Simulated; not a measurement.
How far is PAW off for InHg?

```xyz
2
Lattice="1.7619 1.0172 4.3300 -1.7619 1.0172 4.3300 0.0000 -2.0344 4.3300" Properties=species:S:1:pos:R:3 pbc="T T T"
In    0.0000    0.0000    6.4950
Hg    0.0000    0.0000    0.0000
```

Atom numbers follow the list: In1, Hg2.

The cell is COD entry 2106113, as deposited and not checked against the literature; nothing was relaxed. The listed cell was then made from it by scaling, straining or moving an atom.

No spin–orbit coupling, which matters for the heavy atoms here.

Levels of theory: DFT, PBE, PAW with the program's default frozen-core files, scalar-relativistic; DFT, PBE, all-electron PAW with datasets made for the crystal, scalar-relativistic; DFT, PBE, all-electron LAPW, scalar-relativistic.

For PAW: a Γ-centred 11×11×11 k mesh, Fermi–Dirac smearing of 0.05 eV, cutoff 420 eV, no spin polarisation. The crystal-made all-electron datasets (AE datasets) take a cutoff of 260 eV at this cell. LAPW targets a basis error of 1 meV/atom. The runs share mesh, smearing and spin set-up. Plane-wave (PAW) pressures include the program's estimate of the Pulay term.

Stress and pressure are positive in compression.

The change that made this cell: volume scaled by 0.96.

Spin–orbit coupling is left out, which moves gradients at and beside heavy atoms by some per cent and at worst by a factor of two.

In a metal, gradients converge slowly with the k mesh: the values move by tens of per cent from one mesh to another, at times in sign, so only the comparison on one mesh counts.

| quantity | PAW | AE datasets | LAPW |
| --- | --- | --- | --- |
| pressure (GPa) | 6.94 | 6.94 | 6.94 |
| stress xx (GPa) | 6.55 | 6.55 | 6.55 |
| stress zz (GPa) | 7.72 | 7.72 | 7.73 |
| field gradient Vzz at In1 (10²¹ V/m²) | -6.84 | -6.87 | – |
| field gradient Vzz at Hg2 (10²¹ V/m²) | -18.38 | -18.20 | – |

PAW's pressure differs from the LAPW value by about 0.01 GPa or less.

Timing: 3 timed runs behind this (inputs of 2 atoms) needed 9.7 to 49 s of wall time each, on one thread of Arm Neoverse V1. Launch command: `dft run input.yaml --threads 1 --pin off --max-ram 2048MiB --backend cpu --events-out ev --progress --plain --runs-dir out`. The hosts were shared, and the program was a development build.
